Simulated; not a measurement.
SnO2: the effect of functional

The system is SnO2.

```
CELL_PARAMETERS angstrom
1.59524 0.92101 4.73571
-1.59524 0.92101 4.73571
0.00000 -1.84202 4.73571
ATOMIC_POSITIONS crystal
Sn 0.50000 0.50000 0.50000
O 0.76283 0.76283 0.76283
O 0.23717 0.23717 0.23717
```

Measurements of this composition are mostly on another form, of space group No. 136.

The cell isn't the ideal one: volume scaled by 0.96.

Alike in all runs:

| Quantity | Value |
| --- | --- |
| Program | unnamed code |
| Task | single point |
| Potentials or basis | all-electron LAPW, scalar-relativistic |
| Basis error allowed | 0.002 eV/atom |
| k mesh | 10 × 10 × 10 |
| Occupations | fermi-dirac, width 0.05 eV |
| Spin | no spin polarisation |

```tsv
functional	cutoff	gap on the mesh (eV)	pressure (GPa)	largest force (eV/Å)
LDA	363 eV (chosen from the basis error)	2.04	-3.5	0.25
PBEsol	364 eV (chosen from the basis error)	?	?	?
r2SCAN	364 eV (chosen from the basis error)	2.74	-1.1	0.18
```

**Question.** What does the run with functional PBEsol give?

**Answer.** gap on the mesh 2.13 eV; pressure 0.8 GPa; largest force 0.04 eV/Å.

Caveats: spin-orbit coupling is left out, which moves the levels of the heavy elements.

A k mesh can miss the band edges.

Wall-clock times with 3 atoms in the input: PBEsol single point, 24 s; LDA single point, 34 s; r2SCAN single point, 35 s. They ran on 2 threads of Intel Xeon at 2.7 GHz. Each time covers all that its run computed. The hosts were shared, and the program was a development build.
